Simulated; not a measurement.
Computed with DFT PBE, scalar-relativistic, plane waves, PAW. All cells share a 420 eV cutoff and Γ-centred k meshes spaced at most about 0.3 Å⁻¹ (about 0.25 or finer for metals, 2π included). No spin polarisation.

Temperature and zero-point effects are left out.

Two relaxed structures of BaGe3:

A.

```
CELL_PARAMETERS angstrom
-3.94061 3.94061 6.43873
3.94061 -3.94061 6.43873
3.94061 3.94061 -6.43873
ATOMIC_POSITIONS crystal
Ba 0.82686 0.82686 0.00000
Ba 0.17314 0.17314 0.00000
Ba 0.25000 0.75000 0.50000
Ba 0.75000 0.25000 0.50000
Ge 0.33986 0.00000 0.33986
Ge 0.66014 0.00000 0.66014
Ge 0.00000 0.66014 0.66014
Ge 0.00000 0.33986 0.33986
Ge 0.22063 0.22063 0.64062
Ge 0.58001 0.58001 0.35938
Ge 0.22063 0.58001 0.00000
Ge 0.58001 0.22063 0.00000
Ge 0.77937 0.77937 0.35938
Ge 0.41999 0.41999 0.64062
Ge 0.77937 0.41999 0.00000
Ge 0.41999 0.77937 0.00000
```

B.

```
CELL_PARAMETERS angstrom
-2.33201 2.33201 4.62224
2.33201 -2.33201 4.62224
2.33201 2.33201 -4.62224
ATOMIC_POSITIONS crystal
Ba 0.00000 0.00000 0.00000
Ge 0.50000 0.50000 0.00000
Ge 0.25000 0.75000 0.50000
Ge 0.75000 0.25000 0.50000
```

Task: Which would you expect to be lower, and how large is the difference?

Result: A is lower, by 0.32 eV/atom. A has space group I4/mmm (No. 139), 25.0 Å³/atom and no gap on its mesh; B has the TiAl3 (D0_22) type, space group I4/mmm (No. 139), 25.1 Å³/atom and no gap. Counting Ge atoms around Ba (those within 1.25 times the shortest such distance or 1.15 times the sum of covalent radii), A and B both have Ba 12. A holds Ge–Ge pairs (shortest 2.52 Å); in B the shortest Ge–Ge distance is 3.28 Å. Origin: A, reached from a Materials Project cell; B, invented. The lowest form computed isn't among them: it has the Ni3Sn (D0_19) type, space group P6_3/mmc (No. 194), 25.9 Å³/atom, is reached from a Materials Project cell and lies 66 meV/atom below the best shown.

Cells relaxed within their symmetry can be saddle points. Some structure types and database cells were kept out of the candidates from the start, so a known form may be missing.
